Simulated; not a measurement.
**Li6PS5I: Field gradients at the nuclei**

The cell is a Materials Project structure (computed, not necessarily an observed phase), atoms as given.

```yaml
crystal:
  lattice:
    - [0.00000, 5.17652, 5.17652]
    - [5.17652, 0.00000, 5.17652]
    - [5.17652, 5.17652, 0.00000]
  atoms:
    - { symbol: Li, position: [0.97671, 0.52329, 0.97671] }
    - { symbol: Li, position: [0.52329, 0.97671, 0.52329] }
    - { symbol: Li, position: [0.97671, 0.97671, 0.52329] }
    - { symbol: Li, position: [0.52329, 0.52329, 0.97671] }
    - { symbol: Li, position: [0.97671, 0.52329, 0.52329] }
    - { symbol: Li, position: [0.52329, 0.97671, 0.97671] }
    - { symbol: P, position: [0.50000, 0.50000, 0.50000] }
    - { symbol: S, position: [0.38519, 0.38519, 0.84442] }
    - { symbol: S, position: [0.38519, 0.38519, 0.38519] }
    - { symbol: S, position: [0.84442, 0.38519, 0.38519] }
    - { symbol: S, position: [0.38519, 0.84442, 0.38519] }
    - { symbol: S, position: [0.75000, 0.75000, 0.75000] }
    - { symbol: I, position: [0.00000, 0.00000, 0.00000] }
```

Atom numbers follow the list; atoms alike are taken as one site, whose name carries the number of the first.

Method: Kohn–Sham DFT, PBE, plane waves and PAW, scalar-relativistic, 420 eV cutoff, Γ-centred 5×5×5 k-points, Fermi–Dirac smearing 0.02 eV.

Conventions: |V_zz| ≥ |V_yy| ≥ |V_xx|, η = (V_xx − V_yy)/V_zz, C_Q = eQV_zz/h. Directions are in the Cartesian axes of the cell vectors above, for the atom listed; none is given where the gradient is under 0.02 or η is above 0.95.

Task: Give the quadrupolar parameters of the distinct sites.

Result: 

| site | first atom | first shell | V_zz (10²¹ V/m²) | η | direction of V_zz (x, y, z) |
| --- | --- | --- | --- | --- | --- |
| Li | 1 | 3 S at 2.35–2.44 Å | 0.20 | 0.42 | 0.71 0.00 0.71 |
| P | 7 | 4 S at 2.06 Å | 0.00 | – | – |
| S8 | 8 | 1 P at 2.06 Å, 3 Li at 2.44 Å | 20.2 | 0.00 | -0.58 -0.58 0.58 |
| S12 | 12 | 6 Li at 2.35 Å | 0.00 | – | – |
| I | 13 | 12 Li at 3.67 Å | 0.00 | – | – |

An axis of threefold or higher order runs through S8, so V_zz lies along it and η is zero. P, S12 and I sit on a cubic site, where every gradient vanishes. At Li V_zz stands upright on the plane through its three neighbours (within 1°).

With these PAW files V_zz is typically within 2 to 3 % of all-electron values, but misses above 10 % occur on Li.

Hardware: 1 thread of Arm Neoverse V2 (aarch64; 8 cores open to the job, memory cap 2.5 GiB, no GPU), a shared host with a load of 0.2 a core. Wall time 15 s, CPU time 15 s, peak memory 0.52 GiB.
